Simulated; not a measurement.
The system is FeO2.

```
Fe O
1.0
     1.49585    0.86363    4.92114
    -1.49585    0.86363    4.92114
     0.00000   -1.72726    4.92114
Fe O
1 2
Direct
  0.50000 0.50000 0.50000
  0.23208 0.23208 0.23208
  0.76792 0.76792 0.76792
```

The cell comes from a database or a generator and needn't be the stable form of this composition.

Base run:

- Program: an electronic-structure code
- Functional: PBEsol
- Potentials or basis: built-in PAW
- Cutoff: 420 eV (not typed: the program's choice for these potentials)
- k mesh: 10 × 10 × 10
- Occupations: fermi-dirac, width 0.05 eV
- Spin: no spin polarisation

Its results: band gap on the k mesh none (metal or under the smearing width); pressure -28.4 GPa; largest force 2.117 eV/Å.

Question: The run is repeated on the same cell with these changes: spin from no spin polarisation to collinear spin, ferromagnetic start. What comes out?

Answer: Band gap on the k mesh none (metal or under the smearing width); pressure -24.6 GPa; net moment 2.00 μB per cell; site moments Fe +1.77; O +0.03 μB; largest force 1.636 eV/Å.

Caveats: semilocal functionals often make such compounds metallic where correlation or magnetic order opens a gap, which also shifts bond lengths; the PAW data sets come from PBE, with cores solved anew for the run's functional, which leaves a small shift of forces and pressure; forces of over 1 eV/Å show positions far from the minimum, so gaps and moduli don't describe the material at rest; the pressure on the cell as given is tens of GPa (some runs); a cell with one magnetic atom can't hold antiferromagnetic order, which such compounds often take (some runs).

Timing: of two timed runs behind this (PBEsol single point; inputs of 3 atoms), the shorter took 4.8 s of wall time and the longer 22 s, on 2 threads of Intel Xeon at 2.5 GHz (Skylake/Cascade Lake). Launch command: `dft run input.yaml --threads 2 --pin off --max-ram 5632MiB --backend cpu --events-out ev --progress --plain --runs-dir out`. The hosts were shared, so the times are rough. The program was a development build.
